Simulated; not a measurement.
The system is GaAs.

```
As Ga
1.0
     3.99359    0.00000    0.00000
    -1.99680    3.45855    0.00000
     0.00000    0.00000    6.58611
As Ga
2 2
Direct
  0.66248 0.33058 0.87460
  0.33908 0.67045 0.37328
  0.66185 0.32906 0.50309
  0.33064 0.66558 0.99650
```

The cell comes from a database or a generator and needn't be the stable form of this composition.

The cell isn't the ideal one: atoms moved at random.

```yaml
Program: an electronic-structure code
Task: relaxation of the atoms
Functional: PBEsol
Dispersion: D3(BJ)+ATM
Potentials_or_basis: all-electron LAPW, scalar-relativistic
Basis_error_allowed: 0.001 eV/atom
k_mesh: 6 × 6 × 3
Occupations: gaussian, width 0.15 eV
Spin: collinear spin, ferromagnetic start
Starting_moments: "[0.5, 0.5, 0.0, 0.0] μB"
```

At the start: volume 22.74 Å³/atom.

Q: Where does the relaxation end?

A: Over 3 steps the energy falls by 3.0 meV/atom; space group P6_3mc (No. 186, to 0.05 Å); moment 0.00 μB per cell.

Step by step:
```tsv
step	energy change (eV)	largest force (eV/Å)
1	0.0000	0.3814
2	-0.0115	0.0714
3	-0.0118	0.0009
```

Final structure:
```
CELL_PARAMETERS angstrom
3.99359 0.00000 0.00000
-1.99680 3.45855 0.00000
0.00000 0.00000 6.58611
ATOMIC_POSITIONS crystal
As 0.66523 0.33241 0.87381
As 0.33179 0.66542 0.37383
Ga 0.66512 0.33207 0.49992
Ga 0.33190 0.66576 0.99992
```

Caveat: the starting moments weren't kept.

The run behind this (4 atoms in its input) needed 6.7 min of wall time on 2 threads of Arm Neoverse V1, with a peak memory of 1.1 GiB. Command: `dft run input.yaml --threads 2 --pin off --max-ram 6144MiB --backend cpu --events-out ev --progress --plain --runs-dir out`. The host was shared, so the time is rough. The program was a development build.
